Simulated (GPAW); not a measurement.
Runs of GPAW 26.7.0 on TiC. The structure is cubic, space group Fm-3m (No. 225). The conventional cell has a = 4.331 Å, b = 4.331 Å, c = 4.331 Å, α = 90.00°, β = 90.00°, γ = 90.00°. Ti (site symmetry m-3m) is surrounded by 6 C at 2.17 Å. C (site symmetry m-3m) is surrounded by 6 Ti at 2.17 Å. The cell is a database's computed one.

```tsv
task	level	potentials or basis	cell	k mesh	cutoff (eV)	maxiter	convergence	optimizer	fmax	max steps	gap on the mesh (eV)	pressure (GPa)	relaxed volume (Å³/atom)
single point	PBE	GPAW PAW data sets (gpaw-data 1.2.1), pw	as given	9 × 9 × 9	600	120	default	-	-	-	none	0.7	-
relaxation of cell and atoms	PBEsol+D4	PAW data sets generated in the run's folder for this functional, pw	relaxed	11 × 11 × 11	800	150	density=1e-05 forces=0.0001	BFGS	0.02 eV/Å	60	none	0.2	(a)
relaxation of cell and atoms	PBEsol+D3(BJ)	PAW data sets generated in the run's folder for this functional, pw	relaxed	11 × 11 × 11	800	150	density=1e-05 forces=0.0001	BFGS	0.02 eV/Å	60	none	0.0	9.68
relaxation of cell and atoms	PBEsol	PAW data sets generated in the run's folder for this functional, pw	relaxed	11 × 11 × 11	800	150	density=1e-05 forces=0.0001	BFGS	0.02 eV/Å	60	none	0.1	9.93
```

Alike in all rows: no spin polarisation; smearing fermi-dirac 0.05 eV.

Question: Fill in the values left out.

Answer: (a) 9.82.

Caveats: the real-space grid changes only in steps as the cell moves (some runs); pairwise dispersion overbinds metals, which lowers pressure and volume (some runs); the cutoff is short for stress and forces, so pressures can be off by a GPa or more (some runs).

A gap of «none» marks a metal or a gap under the smearing width.

Wall-clock times with 2 atoms in the input: PBE single point, 9.6 s; PBEsol cell relaxation, 49 s; PBEsol+D3(BJ) cell relaxation, 63 s; PBEsol+D4 cell relaxation, 1.8 min. They ran on one thread of Arm Neoverse V1 or Arm Neoverse V2. The times give a sense of scale, and aren't a controlled comparison. The hosts were shared, so the times are rough.
